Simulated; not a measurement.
MnSe:

```
Se Mn
1.0
     0.00000    2.73429    2.73429
     2.73429    0.00000    2.73429
     2.73429    2.73429    0.00000
Se Mn
1 1
Cartesian
  2.7343 2.7343 2.7343
  0.0000 0.0000 0.0000
```

The cell is a database's computed one.

```yaml
Program: an electronic-structure code
Task: relaxation of cell and atoms
Functional: PBE
Dispersion: D3(BJ)
Potentials_or_basis: built-in PAW
Cutoff: "420 eV (not typed: the program's choice for these potentials)"
k_mesh: 8 × 8 × 8
Occupations: fermi-dirac, width 0.05 eV
Spin: collinear spin, ferromagnetic start
Starting_moments: "[0.0, 4.0] μB"
```

At the start: volume 20.44 Å³/atom.

Task: Where does the relaxation end?

Result: It ends after 4 steps and the volume is 18.49 Å³/atom (-9.5 %); space group Fm-3m (No. 225, to 0.05 Å); moment 4.57 μB per cell.

The path:
```
step  energy change (eV)  largest force (eV/Å)  volume (Å³)
   1              0.0000                0.0000        40.89
   2             -0.0751                0.0000        36.38
   3             -0.0768                0.0000        36.98
   4             -0.0758                0.0000        36.98
```

Final structure:
```
Se Mn
1.0
     0.00000    2.64442    2.64442
     2.64442    0.00000    2.64442
     2.64442    2.64442    0.00000
Se Mn
1 1
Cartesian
  2.6444 2.6444 2.6444
  0.0000 0.0000 0.0000
```

Caveat: the plane-wave basis is chosen anew once the cell has moved, so the energies of steps on either side of that aren't comparable; a cell with one magnetic atom can't hold antiferromagnetic order, which such compounds often take.

The PBE+D3(BJ) cell relaxation behind this (2 atoms in its input) took 8.3 s of wall time on 2 threads of Arm Neoverse V1, with a peak memory of 0.36 GiB. Launch command: `dft run input.yaml --threads 2 --pin off --max-ram 5632MiB --backend cpu --events-out ev --progress --plain --runs-dir out`. The host was shared, and the program was a development build.
